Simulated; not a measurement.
**Mo: the effect of functional**

Mo:

```
Mo
1.0
    -1.55148    1.55148    1.55148
     1.55148   -1.55148    1.55148
     1.55148    1.55148   -1.55148
Mo
1
Cartesian
  0.0000 0.0000 0.0000
```

The cell isn't the ideal one: volume scaled by 0.94.

Alike in all runs:

- Program: an electronic-structure code
- Task: single point
- Potentials or basis: all-electron LAPW, scalar-relativistic
- Basis error allowed: 0.001 eV/atom
- k mesh: 12 × 12 × 12
- Occupations: fermi-dirac, width 0.05 eV
- Spin: no spin polarisation

Q: One run gave: pressure 7.5 GPa. Which functional did it use?
A. r2SCAN
B. LDA
C. PBEsol

A: C.

| functional | cutoff | pressure (GPa) |
| --- | --- | --- |
| LDA | 259 eV (chosen from the basis error) | 2.5 |
| PBEsol | 260 eV (chosen from the basis error) | 7.5 |
| r2SCAN | 260 eV (chosen from the basis error) | 13.5 |

Timing: 3 timed runs behind this needed 5.2 to 9.3 s of wall time each, on one thread of Arm Neoverse N1 or Arm Neoverse V2. The hosts were shared with other jobs. The program was a development build.
